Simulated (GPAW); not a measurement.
# InP (F-43m) in GPAW: notebook, part 2 of 2

GPAW 26.7.0.

### 3 Single point, PBE

Input file run.py:

```python
from ase import Atoms
from ase.dft.bandgap import bandgap
from ase.io import write
from ase.units import GPa
from gpaw import GPAW, PW

atoms = Atoms(['In', 'P'],
              cell=[[0.0, 2.9305, 2.9305],
                    [2.9305, 0.0, 2.9305],
                    [2.9305, 2.9305, 0.0]],
              scaled_positions=[[0.0, 0.0, 0.0],
                                [0.75, 0.75, 0.75]],
              pbc=True)

calc = GPAW(mode=PW(600),
            xc='PBE',
            kpts={'size': (8, 8, 8), 'gamma': True},
            occupations={'name': 'methfessel-paxton', 'order': 0, 'width': 0.012},
            nbands=18,
            convergence={'density': 1e-05, 'energy': 1e-05},
            maxiter=150,
            txt='gpaw.txt')
atoms.calc = calc
energy = atoms.get_potential_energy()
forces = atoms.get_forces()
stress = atoms.get_stress()
calc.write('gs.gpw')
write('result.traj', atoms)
print(f'Energy: {energy:.6f} eV')
print('Forces (eV/A):')
print(forces.round(4))
print('Stress (GPa):', (stress / GPa).round(3))
print('Fermi level:', round(calc.get_fermi_level(), 4), 'eV')
print(f'Gap: {bandgap(calc)[0]:.4f} eV, direct: {bandgap(calc, direct=True)[0]:.4f} eV')
```

Potentials or basis: GPAW PAW data sets (gpaw-data 1.2.1), pw.

The run is started by

```
> OMP_NUM_THREADS=1 python run.py
```

gpaw.txt:

```text
__  _  _
 | _ |_)|_||  |
 |__||  | ||/\| - 26.7.0

Input parameters:
  mode=PW(ecut=600.0),
  convergence={'density': 1e-05, 'energy': 1e-05},
  kpts=MonkhorstPack(size=(8, 8, 8), gamma=True),
  maxiter=150,
  nbands=18,
  occupations=Occupations(name='methfessel-paxton', order=0, width=0.012),
  xc=XC(name='PBE')

Diagonalizing LCAO Hamiltonian
Converting LCAO to pw mode

                     P

       In

Atoms  # Å, Bohr magnetons
|   | symbol |        x |        y |        z |    initial magnetic moments |
|---|--------|----------|----------|----------|-----------------------------|
| 0 |     In | 0.000000 | 0.000000 | 0.000000 | ( 0.0000,  0.0000,  0.0000) |
| 1 |      P | 4.395750 | 4.395750 | 4.395750 | ( 0.0000,  0.0000,  0.0000) |

Unit cell  # Å
| periodic |        x |        y |        z |  lengths |    angles |
|----------|----------|----------|----------|----------|-----------|
|      yes | 0.000000 | 2.930500 | 2.930500 | 4.144353 | 60.000000 |
|      yes | 2.930500 | 0.000000 | 2.930500 | 4.144353 | 60.000000 |
|      yes | 2.930500 | 2.930500 | 0.000000 | 4.144353 | 60.000000 |

Number of symmetries: 24
Symmetry operations  # r_c * U_cc + t_c -> r_c
|    | kind |            matrix            |
|----|------|------------------------------|
|  0 |  E   |  1, 0, 0,  0, 1, 0,  0, 0, 1 |
|  1 |  σ   |  1, 0, 0,  0, 0, 1,  0, 1, 0 |
|  2 |  σ   |  1, 0,-1,  0, 1,-1,  0, 0,-1 |
|  3 |  C3  |  1, 0,-1,  0, 0,-1,  0, 1,-1 |
|  4 |  C3  |  1,-1, 0,  0,-1, 1,  0,-1, 0 |
|  5 |  σ   |  1,-1, 0,  0,-1, 0,  0,-1, 1 |
|  6 |  σ   |  0, 1, 0,  1, 0, 0,  0, 0, 1 |
|  7 |  C3  |  0, 1, 0,  0, 0, 1,  1, 0, 0 |
|  8 |  C2  |  0, 1,-1,  1, 0,-1,  0, 0,-1 |
|  9 |  S4  |  0, 1,-1,  0, 0,-1,  1, 0,-1 |
| 10 |  C3  |  0, 0, 1,  1, 0, 0,  0, 1, 0 |
| 11 |  σ   |  0, 0, 1,  0, 1, 0,  1, 0, 0 |
| 12 |  S4  |  0, 0,-1,  1, 0,-1,  0, 1,-1 |
| 13 |  C3  |  0, 0,-1,  0, 1,-1,  1, 0,-1 |
| 14 |  S4  |  0,-1, 1,  1,-1, 0,  0,-1, 0 |
| 15 |  C2  |  0,-1, 1,  0,-1, 0,  1,-1, 0 |
| 16 |  C3  |  0,-1, 0,  1,-1, 0,  0,-1, 1 |
| 17 |  S4  |  0,-1, 0,  0,-1, 1,  1,-1, 0 |
| 18 |  S4  | -1, 1, 0, -1, 0, 1, -1, 0, 0 |
| 19 |  C3  | -1, 1, 0, -1, 0, 0, -1, 0, 1 |
| 20 |  C3  | -1, 0, 1, -1, 1, 0, -1, 0, 0 |
| 21 |  S4  | -1, 0, 1, -1, 0, 0, -1, 1, 0 |
| 22 |  σ   | -1, 0, 0, -1, 1, 0, -1, 0, 1 |
| 23 |  C2  | -1, 0, 0, -1, 0, 1, -1, 1, 0 |

BZ-sampling:
  Number of BZ points: 512
  Number of IBZ points: 29

  Monkhorst-Pack size: [8, 8, 8]
  Monkhorst-Pack shift: [0.0625, 0.0625, 0.0625]

K-points  # in reciprocal-cell coordinates
[... 71 lines left out ...]
      type: gauss
      rc: 0.30  # [Å]
      lmax: 2
    cutoffs:
      filter: 1.69  # [Å]
      core: 1.81  # [Å]
    projectors
    | kind |    occ | energy [eV] | rcut [Å] |
    |------|--------|-------------|----------|
    |   3s |  2.000 |     -13.968 |    0.953 |
    |   3p |  3.000 |      -5.506 |    0.953 |
    |    s |        |      13.244 |    0.953 |
    |    p |        |      21.705 |    0.953 |
    |    d |        |       0.000 |    0.953 |

    Using partial waves for P as LCAO basis

Reference energy: -169278.333319  # eV

eigensolver:
  PPCG
  Converge bands: occupied
  niter=2

density mixing:
  MSR1-Mixer
  Pratt-step length: 0.05
  Maximum mixing coefficient: 0.75
  Old densities: 10
  SVD Regularization: 0.005
  Good broyden scale: 1.0
  Trust region scale: 1.0
  Backstep threshold: 4.0
  History deletion threshold: 6.0
  Fourier metric: weight=20.0, sigma=0.015

occupation numbers:
  Methfessel-Paxton:
    width: 0.0120  # eV
    order: 0

poisson solver:
  ecut: 4800.0  # eV

xc functional:
  name: PBE with 2 nearest neighbor stencil

convergence criteria:
- Maximum integral of absolute [dens]ity change: 1e-05 electrons / valence electron
- Maximum [total energy] change in last 3 cyles: 1e-05 eV / valence electron
- Maximum integral of absolute [eigenst]ate change: 4e-08 eV^2 / valence electron
maximum number of iterations: 150

SCF iterations
|iter     | |      energy | eigst |  dens |
|---------|-|-------------|-------|-------|
|iter:   1| |   -8.967221 | -0.28 |       |
|iter:   2| |   -8.891188 | -2.21 | -1.11 |
|iter:   3| |   -8.612393 | -1.76 | -1.16 |
|iter:   4| |   -8.612338 | -3.19 | -1.74 |
|iter:   5| |   -8.612448c| -3.94 | -2.24 |
|iter:   6| |   -8.612495c| -5.37 | -3.03 |
|iter:   7| |   -8.612500c| -6.47 | -3.53 |
|iter:   8| |   -8.612500c| -7.93c| -4.58 |
|iter:   9| |   -8.612500c| -8.29c| -5.33c|

Converged in 9 steps
Energy contributions relative to reference atoms: (reference = -169278.333319)

Energy contributions:
  Kinetic:          22.519718
  Coulomb:         -20.607864
  Zero:              0.128393
  External:          0.000000
  Xc:              -10.652746
  Entropy:          -0.000000
  Spinorbit:         0.000000
  ----------------------------
  Free energy:      -8.612500
  Extrapolated:     -8.612500

dipole moment: (-16.908367, -16.908367, -16.908367)  # |e|*Ang

Fermi level: 4.978
Eigenvalues  # (at kpt = [0.000, 0.000, 0.000])
| band index |      eig [eV] | occ [0-2] |
|------------|---------------|-----------|
|          0 |        -9.182 |     2.000 |
|          1 |        -9.182 |     2.000 |
|          2 |        -9.182 |     2.000 |
|          3 |        -9.028 |     2.000 |
|          4 |        -9.028 |     2.000 |
|          5 |        -6.605 |     2.000 |
[... 10 lines left out ...]
|         16 |        16.132 |     0.000 |
|         17 |        16.132 |     0.000 |

Gap: 0.711 eV
Transition (v -> c):
  (s=0, k=0, n=8, [0.00, 0.00, 0.00]) -> (s=0, k=0, n=9, [0.00, 0.00, 0.00])
No difference between direct/indirect transitions

Forces  # eV/Ang
|        x |        y |        z |
|----------|----------|----------|
|  0.00000 | -0.00000 | -0.00000 |  # In   0
| -0.00000 |  0.00000 | -0.00000 |  # P    1

Stress tensor  # eV/Ang^3
|         x |         y |         z |
|-----------|-----------|-----------|
| -0.019000 | -0.000000 |  0.000000 |
| -0.000000 | -0.019000 |  0.000000 |
|  0.000000 |  0.000000 | -0.019000 |

# Writing to gs.gpw (mode='')
```

stdout:

```text
Energy: -8.612500 eV
Forces (eV/A):
[[ 0. -0. -0.]
 [-0.  0. -0.]]
Stress (GPa): [-3.044 -3.044 -3.044  0.     0.    -0.   ]
Fermi level: 4.9784 eV
Gap: 0.7109 eV, direct: 0.7109 eV
```

Hardware: 1 thread of Arm Neoverse V1, shared host.

What came out:

```
Free energy            : -8.6125 eV
Pressure               : 3.0 GPa
Band gap on the k mesh : 0.71 eV, direct
```

Caveat: spin-orbit coupling is left out, which moves the levels of the heavy elements.

### 4 Single point, PBE

Input file run.py:

```python
from ase.dft.bandgap import bandgap
from ase.io import read, write
from ase.units import GPa
from gpaw import GPAW, PW

atoms = read('InP.xyz')

calc = GPAW(mode=PW(600),
            xc='PBE',
            kpts={'size': (8, 8, 8), 'gamma': True},
            occupations={'name': 'methfessel-paxton', 'order': 0, 'width': 0.013000000000000001},
            nbands=18,
            convergence={'density': 1e-05, 'energy': 1e-05},
            maxiter=150,
            txt='gpaw.txt')
atoms.calc = calc
energy = atoms.get_potential_energy()
forces = atoms.get_forces()
stress = atoms.get_stress()
calc.write('gs.gpw')
write('result.traj', atoms)
print(f'Energy: {energy:.6f} eV')
print('Forces (eV/A):')
print(forces.round(4))
print('Stress (GPa):', (stress / GPa).round(3))
print('Fermi level:', round(calc.get_fermi_level(), 4), 'eV')
print(f'Gap: {bandgap(calc)[0]:.4f} eV, direct: {bandgap(calc, direct=True)[0]:.4f} eV')
```

Input file InP.xyz:

```xyz
2
Lattice="0.0000000000 2.9305000000 2.9305000000 2.9305000000 0.0000000000 2.9305000000 2.9305000000 2.9305000000 0.0000000000" Properties=species:S:1:pos:R:3 pbc="T T T"
In     0.0000000000      0.0000000000      0.0000000000
P      4.3957500000      4.3957500000      4.3957500000
```

The run is started by

```
> OMP_NUM_THREADS=1 python run.py
```

It converged, with:

* Free energy: -8.6125 eV
* Pressure: 3.0 GPa
* Band gap on the k mesh: 0.71 eV, direct

Levels at points of the mesh, in eV from the valence-band top:
```tsv
k point	band 5	band 6	band 7	band 8	band 9	band 10	band 11	band 12	band 13	band 14
(0.00, 0.00, 0.00)	-13.95	-11.52	0.00	0.00	0.00	0.71	4.06	4.06	4.06	8.61
(0.50, 0.50, 0.00)	-13.91	-9.14	-5.75	-2.33	-2.33	1.76	2.28	9.21	9.57	9.57
(0.50, 0.50, 0.50)	-13.93	-9.79	-5.73	-0.98	-0.98	1.50	4.80	4.80	7.11	9.49
```

Caveat: spin-orbit coupling is left out, which moves the levels of the heavy elements.

### 5 Single point, PBE

Edit run.py of step 4 so:

```diff
@@ -1,3 +1,4 @@
+from ase import Atoms
 from ase.dft.bandgap import bandgap
-from ase.io import read, write
+from ase.io import write
 from ase.units import GPa
@@ -5,3 +6,9 @@
 
-atoms = read('InP.xyz')
+atoms = Atoms(['In', 'P'],
+              cell=[[0.0, 2.9305, 2.9305],
+                    [2.9305, 0.0, 2.9305],
+                    [2.9305, 2.9305, 0.0]],
+              scaled_positions=[[0.0, 0.0, 0.0],
+                                [0.75, 0.75, 0.75]],
+              pbc=True)
 
@@ -10,3 +17,3 @@
             kpts={'size': (8, 8, 8), 'gamma': True},
-            occupations={'name': 'methfessel-paxton', 'order': 0, 'width': 0.013000000000000001},
+            occupations={'name': 'methfessel-paxton', 'order': 0, 'width': 0.014},
             nbands=18,
```

The run is started by

```
> OMP_NUM_THREADS=1 python run.py
```

The run converged. Its results:

| Item | Value |
| --- | --- |
| Free energy | -8.6125 eV |
| Pressure | 3.0 GPa |
| Band gap on the k mesh | 0.71 eV, direct |

Levels at points of the mesh, in eV from the valence-band top:
```tsv
k point	band 5	band 6	band 7	band 8	band 9	band 10	band 11	band 12	band 13	band 14
(0.00, 0.00, 0.00)	-13.95	-11.52	0.00	0.00	0.00	0.71	4.06	4.06	4.06	8.61
(0.50, 0.50, 0.00)	-13.91	-9.14	-5.75	-2.33	-2.33	1.76	2.28	9.21	9.57	9.57
(0.50, 0.50, 0.50)	-13.93	-9.79	-5.73	-0.98	-0.98	1.50	4.80	4.80	7.11	9.49
```

Caveat: spin-orbit coupling is left out, which moves the levels of the heavy elements.

### 6 Overview

| task | level | potentials or basis | cell | smearing | eigensolver | optimizer | fmax | max steps | convergence | gap on the mesh (eV) | pressure (GPa) |
| --- | --- | --- | --- | --- | --- | --- | --- | --- | --- | --- | --- |
| relaxation of cell and atoms | BLYP | PAW data sets generated in the run's folder for this functional, pw | relaxed | fermi-dirac 0.05 eV | davidson | LBFGS | 0.05 eV/Å | 40 | density=1e-05 forces=0.0001 | none | 0.1 |
| single point | PBE | GPAW PAW data sets (gpaw-data 1.2.1), pw | as given | gaussian 0.012 eV | - | - | - | - | - | 0.71 | 3.0 |
| single point | PBE | GPAW PAW data sets (gpaw-data 1.2.1), pw | as given | gaussian 0.013 eV | - | - | - | - | - | 0.71 | 3.0 |
| single point | PBE | GPAW PAW data sets (gpaw-data 1.2.1), pw | as given | gaussian 0.014 eV | - | - | - | - | - | 0.71 | 3.0 |

Alike in all rows: no spin polarisation; k mesh 8 × 8 × 8; cutoff (eV) 600.

Caveats: spin-orbit coupling is left out, which moves the levels of the heavy elements (some runs); the real-space grid changes only in steps as the cell moves (some runs).

Total energies depend on the potentials used, so only differences within one code and one set of settings carry meaning.

### 7 Against experiment

Step 3. Measured gap of InP: 1.4236 eV (direct; 1.6 K; a printed reference work, data compilation). This calculation gives 0.71 eV (-0.71 eV). Spin-orbit coupling on In is left out. The value is that of PBE, without temperature or zero-point motion. Semilocal functionals fall short of measured gaps as a rule.

Step 4. Against the measured gap of InP, 1.4236 eV (direct; 1.6 K; a printed reference work, data compilation), the calculated 0.71 eV is off by -0.71 eV. Spin-orbit coupling on In is left out. The value is that of PBE, without temperature or zero-point motion. Semilocal functionals fall short of measured gaps as a rule.

Step 5. Measured gap of InP: 1.4236 eV (direct; 1.6 K; a printed reference work, data compilation). This calculation gives 0.71 eV (-0.71 eV). Spin-orbit coupling on In is left out. The value is that of PBE, without temperature or zero-point motion. Semilocal functionals fall short of measured gaps as a rule.
